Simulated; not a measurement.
# Band structure of MgBr₂

```
Mg Br
1.0
     3.81000    0.00000    0.00000
    -1.90500    3.29956    0.00000
     0.00000    0.00000    6.26000
Mg Br
1 2
Direct
  0.00000 0.00000 0.00000
  0.33333 0.66667 0.25000
  0.66667 0.33333 0.75000
```

Atom numbers follow the list: Mg1, Br2, Br3.

The cell is COD entry 9009107, as deposited and not checked against the literature; nothing was relaxed. Its inner coordinates are ideal values, not refined ones.

Computed with DFT, PBE, all-electron LAPW, scalar-relativistic.

Sampling and basis: a Γ-centred 9×9×5 k mesh, Fermi–Dirac smearing of 0.02 eV, basis error target 1 meV/atom, no spin polarisation.

Points in fractions of the reciprocal vectors of this cell: Γ (0, 0, 0), M (0.5, 0, 0), K (0.333, 0.333, 0), A (0, 0, 0.5), L (0.5, 0, 0.5), H (0.333, 0.333, 0.5). The path joins them by straight lines in the order Γ–M–K–Γ–A–L–H–A–L; legs that retrace an earlier one aren't tabulated. Energies are in eV from the top of the valence band.

**Question.** Is there a gap, and where are the band edges?

**Answer.** 4.27 eV, direct at Γ.

**Question.** List the levels between -5 and 5 eV at the symmetry points.

**Answer.** 
Γ: -3.51, -0.44 (×2), -0.05 (×2), 0.00, 4.27
M: -3.41, -2.68, -1.83, -1.25, -0.89, -0.44
K: -3.08, -2.24 (×2), -1.74, -1.23 (×2)
A: -2.63, -1.48, -0.33 (×2), -0.17 (×2)
L: -3.50, -3.14, -1.04 (×2), -0.79, -0.70
H: -2.83, -2.69 (×2), -2.12, -0.53 (×2)

The run behind this (3 atoms in its input) took 17 s on one thread (processor not recorded). Command: `dft run input.yaml --threads 1 --pin off --max-ram 3072MiB --backend cpu --events-out ev --progress --plain --runs-dir out`. The program was a development build.
